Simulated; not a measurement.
# Energy landscape near a MgZnO2 structure

Computed with an electronic-structure code, DFT PBE, scalar-relativistic, plane waves, PAW.

Plane waves to 420 eV, a k mesh through Γ of 9×9×6 on the computed 4-atom cell and Gaussian smearing (0.02 eV); no spin polarisation.

Reference cell:

```xyz
4
Lattice="3.3057 0.0000 0.0000 -1.6529 2.8628 0.0000 0.0000 0.0000 5.2091" Properties=species:S:1:pos:R:3 pbc="T T T"
Mg    0.0000    1.9085    2.5876
Zn    1.6529    0.9543    0.0166
O     0.0000    1.9085    4.5982
O     1.6529    0.9543    2.0281
```

Each variant moves atoms of this cell by the vectors given, if any (Å), and then applies a symmetric strain (tensor components, Cartesian axes). The reference cell isn't relaxed at this level. Energies are per atom at zero smearing, counted from the lowest variant. Pressure is positive in compression.

1. strain (xx yy zz yz xz xy, %) -5.22 -2.79 0.04 3.00 2.37 -2.58; moves: Mg1 (-0.010, -0.009, 0.030); Zn2 (0.021, 0.017, 0.000); O3 (-0.026, 0.011, -0.009); O4 (0.015, -0.019, -0.020)
2. strain (xx yy zz yz xz xy, %) 7.93 7.93 -1.07 0.00 0.00 0.00; moves: Mg1 (0.000, 0.000, -0.099); Zn2 (0.000, 0.000, -0.065); O3 (0.000, 0.000, 0.161); O4 (0.000, 0.000, 0.003)
3. strain (xx yy zz yz xz xy, %) 4.46 4.46 5.96 0.00 0.00 0.00; moves: Mg1 (0.000, 0.000, -0.011); Zn2 (0.000, 0.000, 0.043); O3 (0.000, 0.000, -0.040); O4 (0.000, 0.000, 0.008)
4. strain (xx yy zz yz xz xy, %) -5.60 -5.60 3.40 0.00 0.00 0.00; moves: Mg1 (0.000, 0.000, -0.126); Zn2 (0.000, 0.000, 0.027); O3 (0.000, 0.000, -0.047); O4 (0.000, 0.000, 0.146)
5. no strain; moves: O3 (-0.008, -0.035, 0.083)
6. strain (xx yy zz yz xz xy, %) -0.99 -0.99 2.01 0.00 0.00 0.00; moves: Mg1 (0.000, 0.000, 0.040); Zn2 (0.000, 0.000, -0.038); O3 (0.000, 0.000, 0.015); O4 (0.000, 0.000, -0.018)
7. strain (xx yy zz yz xz xy, %) 4.52 4.52 -4.48 0.00 0.00 0.00; moves: Mg1 (0.000, 0.000, 0.048); Zn2 (0.000, 0.000, -0.088); O3 (0.000, 0.000, -0.022); O4 (0.000, 0.000, 0.062)
8. no strain; moves: O3 (0.000, 0.225, 0.000)
9. strain (xx yy zz yz xz xy, %) -2.32 -2.32 3.68 0.00 0.00 0.00; moves: Mg1 (0.000, 0.000, -0.210); Zn2 (0.000, 0.000, 0.069); O3 (0.000, 0.000, 0.380); O4 (0.000, 0.000, -0.238)

```
result  ΔE (meV/atom) P (GPa) largest force (eV/Å) gap on mesh (eV)
     A          342.6    16.00                  5.50              0.68
     B          121.2   -13.63                  0.75              1.26
     C          170.2    15.30                  2.19              1.45
     D            1.6    -0.28                  0.75              1.71
     E           51.3     1.81                  2.63              1.68
     F           58.9    -4.56                  1.98              1.73
     G           89.6   -13.29                  0.42              1.33
     H           74.4    13.05                  2.01              1.76
     I            0.0    -0.29                  0.80              1.63
```

Question: Which variant gave which result?

Answer: A is 9, B is 2, C is 4, D is 6, E is 8, F is 7, G is 3, H is 1, I is 5.

An odd mesh misses points on the zone edge, so a gap read on it can be too wide.

Cost: 9 timed runs behind this (PBE single point; inputs of 4 atoms) took 4.3 to 24 s of wall time each (median 6.3 s), on one thread (processor not recorded). Launch command: `dft run input.yaml --threads 1 --pin off --max-ram 1331MiB --backend cpu --events-out ev --progress --plain --runs-dir out`. The program was a development build.
